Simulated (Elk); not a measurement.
Moving the functional in BaZrO3

```xyz
5
Lattice="4.1913 0.0000 0.0000 0.0000 4.1913 0.0000 0.0000 0.0000 4.1913" Properties=species:S:1:pos:R:3 pbc="T T T"
Ba    0.0000    0.0000    0.0000
Zr    2.0957    2.0957    2.0957
O     2.0957    2.0957    0.0000
O     2.0957    0.0000    2.0957
O     0.0000    2.0957    2.0957
```

Kept alike: task band structure; k mesh 6 × 6 × 6; occupations fermi-dirac, width 0.05 eV; no spin polarisation. Program: Elk, all-electron APW+lo. The mesh is that of the run's cell of 5 atoms. No spin-orbit coupling.

```csv
functional,band gap (eV)
LDA,3.118
PBEsol,3.153
TB-mBJ,4.124
```

Gaps are the smaller of the mesh's and the band path's.

Question: What does the functional change here?

Answer: The band gap runs from 3.118 (LDA) to 4.124 eV (TB-mBJ).

BaZrO3 is a wide-gap insulator with all three functionals, but the size of the gap depends strongly on the exchange-correlation potential. LDA and PBEsol nearly coincide, at 3.118 and 3.153 eV, so adding a density gradient does little, whereas TB-mBJ opens the gap to 4.124 eV.

The gap itself follows from the bonding: filled O 2p states form the valence-band top, and the empty Zr 4d shell, formally d0, supplies the conduction-band bottom. The gap is therefore of charge-transfer type and sensitive to the relative placement of oxygen and zirconium states. TB-mBJ probably widens it because its dependence on the kinetic-energy density shifts the empty d states upward relative to the oxygen band.

Even the largest value remains below the experimental gap, which suggests that this potential still places the Zr 4d states too low. The gaps alone do not establish whether the functional also changes the band dispersion or the carrier masses.

Wall-clock times with 5 atoms in the input: LDA band structure, 65 s; PBEsol band structure, 71 s; TB-mBJ band structure, 5.7 min. They ran on 8 threads of Intel Xeon at 2.5 GHz (Skylake/Cascade Lake). Launch command: `OMP_NUM_THREADS=8 elk`. The times give a sense of scale, and aren't a controlled comparison. The hosts were shared with other jobs, which can slow a run.
